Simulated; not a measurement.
## GdCd: convergence with ecutrho ratio

Input of the first run (ecutrho ratio 4); the others differ in this setting and in those tied to it:

input.yaml

```yaml
crystal:
  lattice:
    - [3.75958674, 0.0, 0.0]
    - [0.0, 3.75958674, 0.0]
    - [0.0, 0.0, 3.75958674]
  atoms:
    - { symbol: Gd, position: [0.5, 0.5, 0.5], spin: 7.0 }
    - { symbol: Cd, position: [0.0, 0.0, 0.0] }
hamiltonian:
  xc: pbesol
  pseudopotentials: { kind: paw }
magnetization:
  spin_polarized: true
kpoints:
  mp_grid: { grid: [6, 6, 6] }
scf:
  occupations: { method: gaussian, width: 0.05 }
output:
  forces: true
  stress: true
  eigenvalues: true
basis:
  ecutrho_ratio: 4
```

Potentials or basis: built-in PAW.

Launch:

```bash
$ dft run input.yaml --threads 2 --pin off --max-ram 5632MiB --backend cpu --events-out ev --progress --plain --runs-dir out
```

The cell comes from a database or a generator and needn't be the stable form of this composition.

Hardware: 2 threads of Arm Neoverse V2, with other jobs on the host.

```
ecutrho ratio  energy less the tightest run, at zero smearing (meV/atom)  SCF cycles  CPU time (s)  peak memory (GiB)
            4                                                       0.00          11           4.8               0.37
            5                                                       0.00          11           4.9               0.38
            6                                                       0.00          11           4.9               0.39
            8                                                       0.00          11           5.1               0.41
           10                                                       0.00          11           5.3               0.43
           12                                                       0.00          11           5.5               0.46
```

Against the tightest run, the energy stays within 1 meV/atom from 4 on. The tightest run that finished is the yardstick and may itself not be fully converged.

Caveat, for the tightest run too: spin-orbit coupling is left out, which moves the levels of the heavy elements; without U or exact exchange the f levels are misplaced, which can shift volumes. The state reached can hang on the start; a lower one may exist.
